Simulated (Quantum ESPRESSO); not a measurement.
The system is MoSe2.

```
CELL_PARAMETERS angstrom
1.66007 0.95844 6.85979
-1.66007 0.95844 6.85979
0.00000 -1.91688 6.85979
ATOMIC_POSITIONS crystal
Mo 0.66676 0.66676 0.66676
Se 0.25306 0.25306 0.25306
Se 0.41384 0.41384 0.41384
```

Measurements of this composition are mostly on another form, of space group No. 194.

Base run:

- Program: Quantum ESPRESSO 7.5
- Functional: LDA
- Potentials or basis: GBRV 1.5 LDA
- Cutoff: 612 eV
- Density cutoff: 4898 eV
- k mesh: 9 × 9 × 9
- Occupations: fermi-dirac, width 0.05 eV
- Spin: no spin polarisation

Its results: band gap on the k mesh 1.15 eV, indirect (least direct gap 1.43 eV); pressure -5.3 GPa; largest force 0.322 eV/Å.

Task: The run is repeated on the same cell with these changes: functional from LDA to PBEsol; potentials or basis from GBRV 1.5 LDA to GBRV 1.5 PBEsol. What comes out?

Result: Band gap on the k mesh 1.17 eV, indirect (least direct gap 1.43 eV); pressure -3.1 GPa; largest force 0.135 eV/Å.

Caveats: the mesh misses the band edges, which the band path finds closer together.

Wall times with 3 atoms in the input: LDA band structure, 3.7 min; PBEsol band structure, 3.8 min. They ran on 2 MPI ranks of Intel Xeon Platinum 8488C (Sapphire Rapids). This isn't a like-for-like benchmark. The hosts were shared, so the times are rough.
